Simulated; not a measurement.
KCaCl3 — 35Cl NMR of the central transition

Cell: a computed structure from the Materials Project (it need not be an observed phase).

```
K Ca Cl
1.0
     7.59170    0.00000    0.00000
     0.00000   10.45793    0.00000
     0.00000    0.00000    7.20899
K Ca Cl
4 4 12
Direct
  0.42972 0.25000 0.02414
  0.57028 0.75000 0.97586
  0.07028 0.75000 0.52414
  0.92972 0.25000 0.47586
  0.00000 0.00000 0.00000
  0.50000 0.00000 0.50000
  0.00000 0.50000 0.00000
  0.50000 0.50000 0.50000
  0.19956 0.05367 0.30563
  0.80044 0.94633 0.69437
  0.30044 0.94633 0.80563
  0.80044 0.55367 0.69437
  0.69956 0.05367 0.19437
  0.19956 0.44633 0.30563
  0.69956 0.44633 0.19437
  0.30044 0.55367 0.80563
  0.53016 0.25000 0.60300
  0.46984 0.75000 0.39700
  0.96984 0.75000 0.10300
  0.03016 0.25000 0.89700
```

Sites (sets of like atoms) are named by element and the number of their first atom in this list.

The numbers come from a DFT calculation (PBE, plane waves and PAW, scalar-relativistic, 420 eV cutoff, Γ-centred 4×3×4 k-points, Fermi–Dirac smearing 0.02 eV).

35Cl has I = 3/2 and Q = -81.12 mb (Pyykkö 2018); at 35.2 T its Larmor frequency is ν₀ = 147.0 MHz. Only the quadrupole interaction is simulated: positions count from each site's isotropic chemical shift, and shift anisotropy, dipolar and J coupling are left out.

Q: What does the 35Cl spectrum (static powder) show for each site?

A: 

```tsv
site	first shell	C_Q (MHz)	η	P_Q (MHz)	δ_QIS (ppm)	breadth (kHz)
Cl9	2 Ca at 2.73–2.74 Å, angle 146°; also 1 K at 3.15 Å	-7.92	0.11	7.93	-72.8	61.0
Cl17	2 Ca at 2.73 Å, 2 K at 3.13–3.17 Å	-8.08	0.39	8.28	-79.2	77.8
```

δ_QIS = −(ν_Q²/30ν₀²)[I(I+1) − 3/4](1 + η²/3) × 10⁶ ppm with ν_Q = 3|C_Q|/[2I(2I−1)]; it falls as 1/B₀² in ppm, and the breadth as 1/B₀ in kHz.

At Cl9 V_zz runs parallel to the line that joins its two neighbours (within 4°).

The run took 96 s of wall time (96 s of CPU time) and 1.1 GiB at its peak, on 1 thread of Arm Neoverse V2 (aarch64; 8 cores open to the job, memory cap 2.5 GiB, no GPU), a shared host with a load of 0.5 a core.
